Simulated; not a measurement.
# CoN: a line through a two-coordinate scan

Aim: follow the energy of CoN (F-43m, No. 216; 2 atoms in the cell) along one coordinate, total spin moment of the cell, held fixed, with the other held at volume per atom = 10.01 Å³.

Computed with an electronic-structure code (DFT PBE, scalar-relativistic, plane waves, PAW, unless a step's input says otherwise).

56 further runs of the same task are left out: 1 that didn't finish, 55 set aside as unsound or not needed.

## Step 1: The system as given

The structure is cubic, space group F-43m (No. 216). The conventional cell has a = 4.248 Å, b = 4.248 Å, c = 4.248 Å, α = 90.00°, β = 90.00°, γ = 90.00°. Around Co (site symmetry -43m) lie 4 N at 1.84 Å. N (site symmetry -43m) is surrounded by 4 Co at 1.84 Å.

As a file:

```
CELL_PARAMETERS angstrom
0.00000 2.12390 2.12390
2.12390 0.00000 2.12390
2.12390 2.12390 0.00000
ATOMIC_POSITIONS crystal
Co 0.00000 0.00000 0.00000
N 0.25000 0.25000 0.25000
```

It goes back to an entry of the Materials Project, which need not be the stable form.

It is the result of an earlier relaxation at this level (volume 9.58 Å³/atom; gap on the mesh: none (metal)).

## Step 2: The scan

The energy is mapped over volume and a fixed ferromagnetic moment.

The axes are (1) volume per atom: 9 values from 7.86 to 11.30 Å³; (2) total spin moment of the cell, held fixed: 11 values from 0.00 to 2.20 μB.

Nothing else is relaxed (shape and fractional coordinates fixed). Points are written as (first, second).

## Step 3: Grid point (10.01 Å³, 0.00 μB)

input.yaml

```yaml
crystal:
  lattice:
    - [0.0, 2.1552961194, 2.1552961194]
    - [2.1552961194, 0.0, 2.1552961194]
    - [2.1552961194, 2.1552961194, 0.0]
  atoms:
    - { symbol: Co, position: [0.0, 0.0, 0.0] }
    - { symbol: "N", position: [0.25, 0.25, 0.25] }
basis:
  ecutwfc: 520.0
kpoints:
  mp_grid: { grid: [20, 20, 20] }
hamiltonian:
  xc: pbe
scf:
  occupations: { method: gaussian, width: 0.15 }
  lower_state_search: "off"
output:
  forces: true
  stress: true
  eigenvalues: true
```

Command:

```bash
> dft run input.yaml --threads 2 --pin off --max-ram 4096MiB --backend cpu --events-out ev --progress --plain --runs-dir out
```

What it wrote, cut to the lines that bear on the results:

```text
Warning: RAYON_NUM_THREADS=2 ignored (pool sized by the plan → 2); use --threads N
[...]
Pseudopotentials: kind: paw
Pseudopotential: Co, paw, valence charge 17, recommended cutoff 420 eV (normal), Co.paw
Pseudopotential: N, paw, valence charge 5, recommended cutoff 420 eV (normal), N.paw
Functional definition: PBE
[...]
Crystal: 2 atoms, lattice volume = 20.024 Å³
Basis set: ecut = 520 eV, 537 PW (Γ), exchange–correlation on 48×48×48 points (8 copies of the dense FFT grid, shifted against one another)
Bands: 15, of which v1, the nominal top of the filled ones, is band 11 counted from 1 (10 counted from 0)
Symmetry: 24 space group operations
Space group: F-43m (ITA 216), of the structure as read, at distance tolerance 2.7e-5 Å
k-points: 256 of 8000 (time reversal used)
[...]
SCF iter   1: F=—  HF=-5509.925185 eV  |F-HF|=—  |Δ(HF+E_count)|=         —  Δρ=7.13e-3  dr2=2.98e-3  ethr=1.77e-3  ⟨swp⟩=5.0  Hψ=17392  notcnv=0
[...]
SCF iter   6: F=-5509.925689 eV  HF=-5509.925689 eV  |F-HF|=3.41e-9  |Δ(HF+E_count)|=   1.11e-7  Δρ=1.11e-5  dr2=8.61e-9  ethr=4.55e-10  ⟨swp⟩=6.3  Hψ=17567  notcnv=0
[...]
SCF converged after 6 iterations
Free energy (F): -5509.925689 eV
[...]
E sigma→0 (E₀):  -5509.916967 eV
Entropy (-TS):   -0.017444 eV (-8.722 meV/atom)
Fermi energy:    13.271754 eV
[...]
--- Forces (eV/Å), atoms counted from 1 ---
  atom   1  Co    -0.00000000     0.00000000     0.00000000
  atom   2  N      0.00000000     0.00000000    -0.00000000
[...]
--- Stress (GPa, compression-positive) ---
       -9.900167      -0.000000       0.000000
       -0.000000      -9.900167      -0.000000
        0.000000      -0.000000      -9.900167
  P = ⅓ Tr σ = -9.9002 GPa (-99.002 kbar)
--- Band table (eV; the first three rows and the last of 256) ---
  k-point 0: bands = ["-82.3780", "-45.6479", "-45.6479", "-45.6479", "-3.5765", "7.7248", "7.7248", "7.7248", "11.4843", "11.4843", "16.2617", "16.2617", "16.2617", "16.8137", "28.4020"]
[...]
```

Wall time 4.7 s (2 threads of Arm Neoverse V1, shared host); peak memory 0.4 GiB.

## Step 4: Grid point (10.01 Å³, 0.22 μB)

Changes to input.yaml since step 3:

```diff
@@ -6,3 +6,3 @@
   atoms:
-    - { symbol: Co, position: [0.0, 0.0, 0.0] }
+    - { symbol: Co, position: [0.0, 0.0, 0.0], spin: 0.22 }
     - { symbol: "N", position: [0.25, 0.25, 0.25] }
@@ -21 +21,6 @@
   eigenvalues: true
+  populations: true
+magnetization:
+  spin_polarized: true
+  initial_magnetization: 0.22
+  spin_locking: { lock_magnetization: hard }
```

Command:

```bash
> dft run input.yaml --threads 2 --pin off --max-ram 4096MiB --backend cpu --events-out ev --progress --plain --runs-dir out
```

What it wrote, cut to the lines that bear on the results:

```text
[...]
SCF converged after 11 iterations
Stability checked in part: among states of this total moment the steps that led to this state did not find it unstable. No probe was made; neither looks for a lower state of another moment (fixed_total_moment; see scf.lower_state_search)
Magnetization: 0.2200 μB (11.1100 up, 10.8900 down)
Absolute magnetization: 0.2203 μB (∫|ρ↑−ρ↓|, with the PAW one-centre terms)
Spin contamination: 0.0014 ħ² per cell (⟨S²⟩ above its minimum at these occupations)
Per-site moments (μB) at R_I (Å): [(0.18339685722244783, 0.7699482417323477), (0.011262206181288531, 0.7699482417323477)]
Free energy (F): -5509.920681 eV
[...]
E sigma→0 (E₀):  -5509.911811 eV
Entropy (-TS):   -0.017739 eV (-8.870 meV/atom)
Fermi energy:    13.274796 (↑ 13.319808, ↓ 13.229785) eV
[...]
--- Forces (eV/Å), atoms counted from 1 ---
  atom   1  Co    -0.00000000     0.00000000     0.00000000
  atom   2  N      0.00000000     0.00000000    -0.00000000
[...]
--- Stress (GPa, compression-positive) ---
       -9.740578       0.000000       0.000000
       -0.000000      -9.740578      -0.000000
        0.000000      -0.000000      -9.740578
  P = ⅓ Tr σ = -9.7406 GPa (-97.406 kbar)
--- Band table (eV; the first three rows and the last of 512) ---
  k-point 0 ↑: bands = ["-82.5027", "-45.7697", "-45.7697", "-45.7697", "-3.5864", "7.6636", "7.6636", "7.6636", "11.4131", "11.4131", "16.1784", "16.1784", "16.1784", "16.7966", "28.3802", "28.3802"]
[...]
--- Löwdin populations: 2 sites ---
  site symbol       q [e]    m [muB]
     0     Co     16.1388     0.1874
     1      N      5.7230     0.0302
  spilling = 0.006283 (of n_electrons = 22.000000)
```

Run time: 17 s. Hardware: 2 threads of Arm Neoverse V1, shared host; peak memory 0.5 GiB.

## Step 5: The run at (10.01 Å³, 0.44 μB)

Changes to input.yaml since step 4:

```diff
@@ -6,3 +6,3 @@
   atoms:
-    - { symbol: Co, position: [0.0, 0.0, 0.0], spin: 0.22 }
+    - { symbol: Co, position: [0.0, 0.0, 0.0], spin: 0.44 }
     - { symbol: "N", position: [0.25, 0.25, 0.25] }
@@ -24,3 +24,3 @@
   spin_polarized: true
-  initial_magnetization: 0.22
+  initial_magnetization: 0.44
   spin_locking: { lock_magnetization: hard }
```

Command:

```bash
> dft run input.yaml --threads 2 --pin off --max-ram 4096MiB --backend cpu --events-out ev --progress --plain --runs-dir out
```

What it wrote, cut to the lines that bear on the results:

```text
[...]
SCF converged after 11 iterations
Stability checked in part: among states of this total moment the steps that led to this state did not find it unstable. No probe was made; neither looks for a lower state of another moment (fixed_total_moment; see scf.lower_state_search)
Magnetization: 0.4400 μB (11.2200 up, 10.7800 down)
Absolute magnetization: 0.4407 μB (∫|ρ↑−ρ↓|, with the PAW one-centre terms)
Spin contamination: 0.0044 ħ² per cell (⟨S²⟩ above its minimum at these occupations)
Per-site moments (μB) at R_I (Å): [(0.3670428453122892, 0.7699482417323477), (0.022425564876929108, 0.7699482417323477)]
Free energy (F): -5509.906049 eV
[...]
E sigma→0 (E₀):  -5509.897277 eV
Entropy (-TS):   -0.017545 eV (-8.772 meV/atom)
Fermi energy:    13.281312 (↑ 13.369528, ↓ 13.193097) eV
[...]
--- Forces (eV/Å), atoms counted from 1 ---
  atom   1  Co    -0.00000000     0.00000000    -0.00000000
  atom   2  N      0.00000000     0.00000000    -0.00000000
[...]
--- Stress (GPa, compression-positive) ---
       -9.271750       0.000000       0.000000
        0.000000      -9.271750      -0.000000
        0.000000      -0.000000      -9.271750
  P = ⅓ Tr σ = -9.2717 GPa (-92.717 kbar)
--- Band table (eV; the first three rows and the last of 512) ---
  k-point 0 ↑: bands = ["-82.6391", "-45.9027", "-45.9027", "-45.9027", "-3.5905", "7.6001", "7.6001", "7.6001", "11.3346", "11.3346", "16.0945", "16.0945", "16.0945", "16.7820", "28.3581", "28.3581"]
[...]
--- Löwdin populations: 2 sites ---
  site symbol       q [e]    m [muB]
     0     Co     16.1337     0.3748
     1      N      5.7278     0.0604
  spilling = 0.006294 (of n_electrons = 22.000000)
```

Run time: 16 s. Hardware: 2 threads of Arm Neoverse V1, shared host; peak memory 0.5 GiB.

## Step 6: Point (10.01 Å³, 0.66 μB)

Changes to input.yaml since step 5:

```diff
@@ -6,3 +6,3 @@
   atoms:
-    - { symbol: Co, position: [0.0, 0.0, 0.0], spin: 0.44 }
+    - { symbol: Co, position: [0.0, 0.0, 0.0], spin: 0.66 }
     - { symbol: "N", position: [0.25, 0.25, 0.25] }
@@ -24,3 +24,3 @@
   spin_polarized: true
-  initial_magnetization: 0.44
+  initial_magnetization: 0.66
   spin_locking: { lock_magnetization: hard }
```

Command:

```bash
> dft run input.yaml --threads 2 --pin off --max-ram 4096MiB --backend cpu --events-out ev --progress --plain --runs-dir out
```

What it wrote, cut to the lines that bear on the results:

```text
[...]
SCF converged after 11 iterations
Stability checked in part: among states of this total moment the steps that led to this state did not find it unstable. No probe was made; neither looks for a lower state of another moment (fixed_total_moment; see scf.lower_state_search)
Magnetization: 0.6600 μB (11.3300 up, 10.6700 down)
Absolute magnetization: 0.6608 μB (∫|ρ↑−ρ↓|, with the PAW one-centre terms)
Spin contamination: 0.0081 ħ² per cell (⟨S²⟩ above its minimum at these occupations)
Per-site moments (μB) at R_I (Å): [(0.5478938123643926, 0.7699482417323477), (0.03577694842390041, 0.7699482417323477)]
Free energy (F): -5509.881217 eV
[...]
E sigma→0 (E₀):  -5509.873474 eV
Entropy (-TS):   -0.015486 eV (-7.743 meV/atom)
Fermi energy:    13.276020 (↑ 13.417867, ↓ 13.134172) eV
[...]
--- Forces (eV/Å), atoms counted from 1 ---
  atom   1  Co    -0.00000000     0.00000000    -0.00000000
  atom   2  N      0.00000000     0.00000000    -0.00000000
[...]
--- Stress (GPa, compression-positive) ---
       -8.492583      -0.000000       0.000000
        0.000000      -8.492583      -0.000000
        0.000000      -0.000000      -8.492583
  P = ⅓ Tr σ = -8.4926 GPa (-84.926 kbar)
--- Band table (eV; the first three rows and the last of 512) ---
  k-point 0 ↑: bands = ["-82.7807", "-46.0407", "-46.0407", "-46.0407", "-3.5911", "7.5355", "7.5355", "7.5355", "11.2515", "11.2515", "16.0127", "16.0127", "16.0127", "16.7686", "28.3358", "28.3358"]
[...]
--- Löwdin populations: 2 sites ---
  site symbol       q [e]    m [muB]
     0     Co     16.1257     0.5590
     1      N      5.7357     0.0936
  spilling = 0.006300 (of n_electrons = 22.000000)
```

Wall time 16 s (2 threads of Arm Neoverse V1, shared host); peak memory 0.5 GiB.

## Step 7: The run at (10.01 Å³, 0.88 μB)

Changes to input.yaml since step 6:

```diff
@@ -6,3 +6,3 @@
   atoms:
-    - { symbol: Co, position: [0.0, 0.0, 0.0], spin: 0.66 }
+    - { symbol: Co, position: [0.0, 0.0, 0.0], spin: 0.88 }
     - { symbol: "N", position: [0.25, 0.25, 0.25] }
@@ -24,3 +24,3 @@
   spin_polarized: true
-  initial_magnetization: 0.66
+  initial_magnetization: 0.88
   spin_locking: { lock_magnetization: hard }
```

Command:

```bash
> dft run input.yaml --threads 2 --pin off --max-ram 4096MiB --backend cpu --events-out ev --progress --plain --runs-dir out
```

What it wrote, cut to the lines that bear on the results:

```text
[...]
SCF converged after 11 iterations
Stability checked in part: among states of this total moment the steps that led to this state did not find it unstable. No probe was made; neither looks for a lower state of another moment (fixed_total_moment; see scf.lower_state_search)
Magnetization: 0.8800 μB (11.4400 up, 10.5600 down)
Absolute magnetization: 0.8801 μB (∫|ρ↑−ρ↓|, with the PAW one-centre terms)
Spin contamination: 0.0106 ħ² per cell (⟨S²⟩ above its minimum at these occupations)
Per-site moments (μB) at R_I (Å): [(0.7155442840825703, 0.7699482417323477), (0.058169760034934515, 0.7699482417323477)]
Free energy (F): -5509.839516 eV
[...]
E sigma→0 (E₀):  -5509.831914 eV
Entropy (-TS):   -0.015203 eV (-7.601 meV/atom)
Fermi energy:    13.228998 (↑ 13.471512, ↓ 12.986484) eV
[...]
--- Forces (eV/Å), atoms counted from 1 ---
  atom   1  Co    -0.00000000     0.00000000    -0.00000000
  atom   2  N      0.00000000     0.00000000     0.00000000
[...]
--- Stress (GPa, compression-positive) ---
       -7.248534       0.000000       0.000000
       -0.000000      -7.248534      -0.000000
        0.000000      -0.000000      -7.248534
  P = ⅓ Tr σ = -7.2485 GPa (-72.485 kbar)
--- Band table (eV; the first three rows and the last of 512) ---
  k-point 0 ↑: bands = ["-82.9003", "-46.1578", "-46.1578", "-46.1578", "-3.5965", "7.4788", "7.4788", "7.4788", "11.1726", "11.1726", "15.9445", "15.9445", "15.9445", "16.7502", "28.3130", "28.3130"]
[...]
--- Löwdin populations: 2 sites ---
  site symbol       q [e]    m [muB]
     0     Co     16.1163     0.7303
     1      N      5.7457     0.1383
  spilling = 0.006274 (of n_electrons = 22.000000)
```

Run time: 17 s. Hardware: 2 threads of Arm Neoverse V1, shared host; peak memory 0.5 GiB.

## Step 8: Grid point (10.01 Å³, 1.10 μB)

Changes to input.yaml since step 7:

```diff
@@ -6,3 +6,3 @@
   atoms:
-    - { symbol: Co, position: [0.0, 0.0, 0.0], spin: 0.88 }
+    - { symbol: Co, position: [0.0, 0.0, 0.0], spin: 1.1 }
     - { symbol: "N", position: [0.25, 0.25, 0.25] }
@@ -24,3 +24,3 @@
   spin_polarized: true
-  initial_magnetization: 0.88
+  initial_magnetization: 1.1
   spin_locking: { lock_magnetization: hard }
```

Command:

```bash
> dft run input.yaml --threads 2 --pin off --max-ram 4096MiB --backend cpu --events-out ev --progress --plain --runs-dir out
```

What it wrote, cut to the lines that bear on the results:

```text
[...]
SCF converged after 10 iterations
Stability checked in part: among states of this total moment the steps that led to this state did not find it unstable. No probe was made; neither looks for a lower state of another moment (fixed_total_moment; see scf.lower_state_search)
Magnetization: 1.1000 μB (11.5500 up, 10.4500 down)
Absolute magnetization: 1.1000 μB (∫|ρ↑−ρ↓|, with the PAW one-centre terms)
Spin contamination: 0.0120 ħ² per cell (⟨S²⟩ above its minimum at these occupations)
Per-site moments (μB) at R_I (Å): [(0.8776679284341331, 0.7699482417323477), (0.08452772716716071, 0.7699482417323477)]
Free energy (F): -5509.776935 eV
[...]
E sigma→0 (E₀):  -5509.767462 eV
Entropy (-TS):   -0.018946 eV (-9.473 meV/atom)
Fermi energy:    13.201806 (↑ 13.521476, ↓ 12.882137) eV
[...]
--- Forces (eV/Å), atoms counted from 1 ---
  atom   1  Co    -0.00000000    -0.00000000     0.00000000
  atom   2  N      0.00000000     0.00000000     0.00000000
[...]
--- Stress (GPa, compression-positive) ---
       -5.595103       0.000000       0.000000
       -0.000000      -5.595103      -0.000000
        0.000000      -0.000000      -5.595103
  P = ⅓ Tr σ = -5.5951 GPa (-55.951 kbar)
--- Band table (eV; the first three rows and the last of 512) ---
  k-point 0 ↑: bands = ["-83.0133", "-46.2686", "-46.2686", "-46.2686", "-3.6017", "7.4280", "7.4280", "7.4280", "11.0845", "11.0845", "15.8864", "15.8864", "15.8864", "16.7314", "28.2892", "28.2892"]
[...]
--- Löwdin populations: 2 sites ---
  site symbol       q [e]    m [muB]
     0     Co     16.1041     0.8966
     1      N      5.7587     0.1874
  spilling = 0.006237 (of n_electrons = 22.000000)
```

Run time: 16 s. Hardware: 2 threads of Arm Neoverse V1, shared host; peak memory 0.5 GiB.

## Step 9: Grid point (10.01 Å³, 1.32 μB)

Changes to input.yaml since step 8:

```diff
@@ -6,3 +6,3 @@
   atoms:
-    - { symbol: Co, position: [0.0, 0.0, 0.0], spin: 1.1 }
+    - { symbol: Co, position: [0.0, 0.0, 0.0], spin: 1.32 }
     - { symbol: "N", position: [0.25, 0.25, 0.25] }
@@ -24,3 +24,3 @@
   spin_polarized: true
-  initial_magnetization: 1.1
+  initial_magnetization: 1.32
   spin_locking: { lock_magnetization: hard }
```

Command:

```bash
> dft run input.yaml --threads 2 --pin off --max-ram 4096MiB --backend cpu --events-out ev --progress --plain --runs-dir out
```

What it wrote, cut to the lines that bear on the results:

```text
Warning: output.stress: scf.convergence.dr2_threshold = 1e-7 eV (the SCF's general default) is looser than the 2e-10 eV advised for a printed stress (1e-10 eV for each atom of the cell: 2). What an SCF threshold leaves in a stress goes as its square root, and in the free energy as the [...]
Warning: RAYON_NUM_THREADS=2 ignored (pool sized by the plan → 2); use --threads N
[...]
[... 4 set-up lines as earlier in the session ...]
[...]
Crystal: 2 atoms, lattice volume = 20.024 Å³
Basis set: ecut = 520 eV, 537 PW (Γ), exchange–correlation on 48×48×48 points (8 copies of the dense FFT grid, shifted against one another)
Bands: 16, of which v1, the nominal top of the filled ones, is band 11 counted from 1 (10 counted from 0)
[... 2 set-up lines as earlier in the session ...]
[...]
Spin contamination: 0.0132 ħ² per cell (⟨S²⟩ above its minimum at these occupations)
Per-site moments (μB) at R_I (Å): [(1.039491225359452, 0.7699482417323477), (0.11166771897773552, 0.7699482417323477)]
Free energy (F): -5509.701151 eV
[...]
E sigma→0 (E₀):  -5509.689666 eV
Entropy (-TS):   -0.022970 eV (-11.485 meV/atom)
Fermi energy:    13.195455 (↑ 13.560998, ↓ 12.829911) eV
[...]
--- Forces (eV/Å), atoms counted from 1 ---
  atom   1  Co     0.00000000    -0.00000000     0.00000000
  atom   2  N      0.00000000     0.00000000    -0.00000000
[...]
--- Stress (GPa, compression-positive) ---
       -3.688568       0.000000       0.000000
        0.000000      -3.688568      -0.000000
        0.000000      -0.000000      -3.688568
  P = ⅓ Tr σ = -3.6886 GPa (-36.886 kbar)
--- Band table (eV; the first three rows and the last of 512) ---
  k-point 0 ↑: bands = ["-83.1354", "-46.3882", "-46.3882", "-46.3882", "-3.6033", "7.3762", "7.3762", "7.3762", "10.9848", "10.9848", "15.8298", "15.8298", "15.8298", "16.7152", "28.2645", "28.2645"]
[...]
--- Löwdin populations: 2 sites ---
  site symbol       q [e]    m [muB]
     0     Co     16.0888     1.0629
     1      N      5.7746     0.2369
  spilling = 0.006210 (of n_electrons = 22.000000)
```

It took 17 s on 2 threads of Arm Neoverse V1, shared host; peak memory 0.5 GiB.

## Step 10: Point (10.01 Å³, 1.54 μB)

Changes to input.yaml since step 9:

```diff
@@ -6,3 +6,3 @@
   atoms:
-    - { symbol: Co, position: [0.0, 0.0, 0.0], spin: 1.32 }
+    - { symbol: Co, position: [0.0, 0.0, 0.0], spin: 1.54 }
     - { symbol: "N", position: [0.25, 0.25, 0.25] }
@@ -24,3 +24,3 @@
   spin_polarized: true
-  initial_magnetization: 1.32
+  initial_magnetization: 1.54
   spin_locking: { lock_magnetization: hard }
```

Command:

```bash
> dft run input.yaml --threads 2 --pin off --max-ram 4096MiB --backend cpu --events-out ev --progress --plain --runs-dir out
```

What it wrote, cut to the lines that bear on the results:

```text
Warning: output.stress: scf.convergence.dr2_threshold = 1e-7 eV (the SCF's general default) is looser than the 2e-10 eV advised for a printed stress (1e-10 eV for each atom of the cell: 2). What an SCF threshold leaves in a stress goes as its square root, and in the free energy as the [...]
Warning: RAYON_NUM_THREADS=2 ignored (pool sized by the plan → 2); use --threads N
[...]
[... 4 set-up lines as earlier in the session ...]
[...]
Crystal: 2 atoms, lattice volume = 20.024 Å³
Basis set: ecut = 520 eV, 537 PW (Γ), exchange–correlation on 48×48×48 points (8 copies of the dense FFT grid, shifted against one another)
Bands: 16, of which v1, the nominal top of the filled ones, is band 11 counted from 1 (10 counted from 0)
[... 2 set-up lines as earlier in the session ...]
[...]
Spin contamination: 0.0142 ħ² per cell (⟨S²⟩ above its minimum at these occupations)
Per-site moments (μB) at R_I (Å): [(1.1989093178897194, 0.7699482417323477), (0.1412083751571489, 0.7699482417323477)]
Free energy (F): -5509.616934 eV
[...]
E sigma→0 (E₀):  -5509.604614 eV
Entropy (-TS):   -0.024641 eV (-12.320 meV/atom)
Fermi energy:    13.202431 (↑ 13.602265, ↓ 12.802598) eV
[...]
--- Forces (eV/Å), atoms counted from 1 ---
  atom   1  Co     0.00000000    -0.00000000    -0.00000000
  atom   2  N     -0.00000000     0.00000000     0.00000000
[...]
--- Stress (GPa, compression-positive) ---
       -1.607210       0.000000       0.000000
       -0.000000      -1.607210      -0.000000
        0.000000      -0.000000      -1.607210
  P = ⅓ Tr σ = -1.6072 GPa (-16.072 kbar)
--- Band table (eV; the first three rows and the last of 512) ---
  k-point 0 ↑: bands = ["-83.2640", "-46.5142", "-46.5142", "-46.5142", "-3.6031", "7.3227", "7.3227", "7.3227", "10.8778", "10.8778", "15.7737", "15.7737", "15.7737", "16.7005", "28.2391", "28.2391"]
[...]
--- Löwdin populations: 2 sites ---
  site symbol       q [e]    m [muB]
     0     Co     16.0710     1.2266
     1      N      5.7927     0.2890
  spilling = 0.006195 (of n_electrons = 22.000000)
```

Wall time 17 s (2 threads of Arm Neoverse V1, shared host); peak memory 0.5 GiB.

(Part 1 of 2 ends here.)
